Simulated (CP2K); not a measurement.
Runs of CP2K 2026.2 on Sn2Pt. Symmetry: Fm-3m, No. 225, cubic system. Conventional cell: a = 6.425 Å, b = 6.425 Å, c = 6.425 Å, α = 90.00°, β = 90.00°, γ = 90.00°. Pt (site symmetry m-3m) is surrounded by 8 Sn at 2.78 Å. Sn (site symmetry -43m) has 4 Pt at 2.78 Å as nearest neighbours. 

| task | level | potentials or basis | smearing | EPS_DEFAULT | NGRIDS | points a segment of the path (NPOINTS) | bands added on the path | CUTOFF of the grids | gap on the mesh (eV) | pressure (GPa) | V0 of scaled cells (Å³/atom) | B0 (GPa) |
| --- | --- | --- | --- | --- | --- | --- | --- | --- | --- | --- | --- | --- |
| band structure | r2SCAN | POTENTIAL_UZH Pt GTH-SCAN-q18, Sn GTH-SCAN-q4; TZVP-MOLOPT-SCAN-GTH basis | fermi-dirac 0.1 eV | 1.0E-9 | 5 | 10 | 4 | 675 Ry | none | -2.5 | - | - |
| equation of state | LDA | GTH_POTENTIALS Pt GTH-PADE-q18, Sn GTH-PADE-q4; TZVP-MOLOPT-PBE-GTH basis | fermi-dirac 0.0259 eV | 1.0E-9 | 4 | - | - | 450 Ry | - | - | (a) | 134 |
| equation of state | LDA | GTH_POTENTIALS Pt GTH-PADE-q18, Sn GTH-PADE-q4; TZVP-MOLOPT-PBE-GTH basis | fermi-dirac 0.05 eV | 1.0E-9 | 5 | - | - | 450 Ry | - | - | 21.08 | 133 |
| equation of state | LDA | GTH_POTENTIALS Pt GTH-PADE-q18, Sn GTH-PADE-q4; TZVP-MOLOPT-PBE-GTH basis | fermi-dirac 0.05 eV | 1.0E-10 | 5 | - | - | 450 Ry | - | - | 21.08 | 133 |
| band structure | LDA | GTH_POTENTIALS Pt GTH-PADE-q18, Sn GTH-PADE-q4; TZVP-MOLOPT-PBE-GTH basis | fermi-dirac 0.05 eV | 1.0E-9 | 4 | 8 | 6 | 450 Ry | none | -5.7 | - | - |

Alike in all rows: no spin polarisation; cell as given; k mesh 7 × 7 × 7.

Task: Fill in the values left out.

Result: (a) 21.10.

Caveats: the basis of atomic orbitals isn't converged, which shifts pressures, moduli and gaps.

A k mesh can miss the band edges, and the runs leave out spin-orbit coupling on Pt, Sn.

A gap of «none» marks a metal or a gap under the smearing width.

Not every run made on this cell is shown here.

Wall time of the runs with 3 atoms in the input: LDA band structure, 36 s; r2SCAN band structure, 82 s; LDA equation of state (3 runs), 3.4 to 6.6 min each. They ran on one thread of various Arm Neoverse and Intel Xeon processors. Each time covers all that its run computed. The hosts were shared with other jobs.
